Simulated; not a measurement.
Ga3Pt2: how the axes shrink under pressure

Ga3Pt2, P-3m1, a = 4.241 Å, c = 5.223 Å. The structure is a COD entry; whether it is the stable form wasn't checked. The program: PBEsol, PAW, 420 eV, Γ-centred 12×12×8 mesh on 5 atoms, Gaussian smearing 0.10 eV; no spin polarisation. Cell and atoms are relaxed at each pressure, and no other structure is tried, so the rows at high pressure may lie past a change of phase. y = 100 ln(c/c0) with c0 = 5.2233 Å, so nearly a change in per cent. The pressures are the targets, met within 0.03 GPa.

| P (GPa) | y | 100 ln(a/a0) |
| --- | --- | --- |
| -3.0 | ? | ? |
| 0.0 | 0.00 | 0.00 |
| 3.0 | -0.49 | -0.69 |
| 8.0 | -0.99 | -1.85 |
| 15.0 | -1.74 | -3.17 |
| 30.0 | -3.30 | -5.30 |
| 60.0 | -5.72 | -8.32 |

Fit y = c1 P + c2 P² to the other rows, give the linear compressibility along c, and predict the missing y.

Least squares on the rows shown. y = −0.1254 P + 0.0005022 P². The linear compressibility along c is −c1/100 = 1.25 per TPa, against 2.25 along a from the same fit to the last column (its missing entry is 0.78): the crystal is softer along a at low pressure. The runs next to zero pressure give 1.69 and 2.46, so a parabola over the whole range misstates the start. At P = -3.0 the fit asked for gives 0.38. The run gave 0.52, so the fit is 0.14 too low, 2.2 % of the span of the series, against an rms of 0.06 on the fitted rows. The row lies outside the fitted range. With a term in P³ added, a fit to the same known rows predicts 0.40, no real gain.

Spin–orbit coupling is left out, which can shift energies with elements as heavy as these.

Timing: 7 of the runs behind this (inputs of 5 atoms) took 92 s to 3.7 min of wall time each (median 1.9 min), on one thread of Arm Neoverse V1 or Arm Neoverse V2. Of these: PBEsol cell relaxation, 3.7 min. Launch command: `dft run input.yaml --threads 1 --pin off --max-ram 2560MiB --backend cpu --events-out ev --progress --plain --runs-dir out`. The hosts were shared with other jobs. The program was a development build.
